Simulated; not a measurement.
Something may be wrong with this calculation of YSi2Ir2.

input.yaml

```yaml
crystal:
  lattice:
    - [-2.025, 2.025, 4.9525]
    - [2.025, -2.025, 4.9525]
    - [2.025, 2.025, -4.9525]
  atoms:
    - { symbol: Ir, position: [0.25, 0.75, 0.5] }
    - { symbol: Ir, position: [0.75, 0.25, 0.5] }
    - { symbol: "Y", position: [0.0, 0.0, 0.0] }
    - { symbol: Si, position: [0.625, 0.625, 0.0] }
    - { symbol: Si, position: [0.375, 0.375, 0.0] }
hamiltonian:
  xc: lda
  pseudopotentials: { kind: paw }
kpoints:
  mp_grid: { grid: [1, 1, 1] }
scf:
  occupations: { method: fermi_dirac, width: 0.05 }
  n_extra_bands: 12
  max_iter: 80
output:
  forces: true
  stress: true
  eigenvalues: true
  dos: { projected: true, de: 0.05, nscf_kmesh: { grid: [14, 14, 14] } }
```

Potentials or basis: built-in PAW.

Command:

```sh
$ dft run input.yaml --threads 2 --pin off --max-ram 5632MiB --backend cpu --events-out ev --progress --plain --runs-dir out
```

Output:

```text
Warning: RAYON_NUM_THREADS=2 ignored (pool sized by the plan → 2); use --threads N
[... 1 line left out ...]
Engine: dft, aarch64-unknown-linux-gnu
Pseudopotentials: kind: paw
Pseudopotential: Ir, paw, valence charge 17, recommended cutoff 420 eV (normal), Ir.paw
Pseudopotential: Y, paw, valence charge 11, recommended cutoff 420 eV (normal), Y.paw
Pseudopotential: Si, paw, valence charge 4, recommended cutoff 420 eV (normal), Si.paw
Functional definition: SPW92
  exchange = slater_x
  correlation = pw_c
Crystal: 5 atoms, lattice volume = 81.233 Å³
Basis set: ecut = 420 eV, 1621 PW (Γ)
Bands: 39, of which v1, the nominal top of the filled ones, is band 27 counted from 1 (26 counted from 0)
Symmetry: 16 space group operations
Space group: I4/mmm (ITA 139), of the structure as read, at distance tolerance 4.3e-5 Å
k-points: 1
Non-local potential: Ir, projectors of the file, l = 0: 3, l = 1: 2, l = 2: 2, l = 3: 1
Non-local potential: Y, projectors of the file, l = 0: 3, l = 1: 2, l = 2: 2, l = 3: 1
Non-local potential: Si, projectors of the file, l = 0: 2, l = 1: 2, l = 2: 2
PAW form: soft (Blöchl's): semilocal exchange-correlation on the pseudo side does not see the compensation charge
PAW frozen core: Ir, regenerated for the run's functional, and the local potential with it (the file was generated under x = pbe(κ = 0.804, μ = 0.2195149727645171), c = pbe(β = 0.06672455060314922))
[... 26 lines left out ...]
Entropy (-TS):   -0.079797 eV (-15.959 meV/atom)
Fermi energy:    16.015913 eV
--- Per-component energies (eV) ---
  E_band       = -443.365342
  E_kinetic    = 1656.190703
  E_local      = -4386.855019  (includes V_loc(G=0)·N_el)
  E_nonlocal   = 266.696299
  E_hartree    = 1731.462985
  E_xc         = -821.838913
  E_vxc        = -902.492374  (∫ρ·V_xc dr)
  E_paw        = -21604.246599  (= ΣΔE_a)
  E_vpaw       = -539.842506  (= ΣTr[D̂ρ^β])
  E_aug_tail   = 0.000135  (compensation charges beyond the density's cutoff)
  E_ewald      = -5130.781358
  E_core_change = 1.321452  (= ΣΔE_core)
  E_smearing   = -0.079797  (= −TS)
  E_closure    = -0.000000  (closes the sum)
  Σ components = -28288.130113   (vs F -28288.130113, Δ=0.00e0)
--- Forces (eV/Å), atoms counted from 1 ---
  atom   1  Ir    -0.00000000     0.00000000    -0.00000000
  atom   2  Ir    -0.00000000     0.00000000     0.00000000
  atom   3  Y     -0.00000000     0.00000000     0.00000000
  atom   4  Si    -0.00000000     0.00000000    -0.22597268
  atom   5  Si     0.00000000     0.00000000     0.22597268
  max |Σ_I F_I| component: 2.78e-17 eV/Å
--- Stress (GPa, compression-positive) ---
        5.381187      -0.000000      -0.000000
       -0.000000       5.381187      -0.000000
       -0.000000      -0.000000      21.227189
  P = ⅓ Tr σ = 10.6632 GPa (106.632 kbar)
[... 3 lines left out ...]
```

Problem. How did it end, and where is the flaw?

Solution. The calculation finished and met its thresholds. The input holds a flaw that was put in on purpose: one k-point for a small cell (kpoints.mp_grid.grid = 1 × 1 × 1). The program doesn't stop on it, so the numbers can't be trusted though the run ends normally.

A sound run on the same cell differs in these lines of the main input:
```diff
@@ -16 +16 @@
-  mp_grid: { grid: [1, 1, 1] }
+  mp_grid: { grid: [9, 9, 9] }
@@ -20 +19,0 @@
-  max_iter: 80
```

Run times: of two timed runs behind this (inputs of 5 atoms), the shorter took 27 s of wall time and the longer 39 s, on 2 threads of Arm Neoverse N1. The hosts were shared, so the times are rough. The program was a development build.
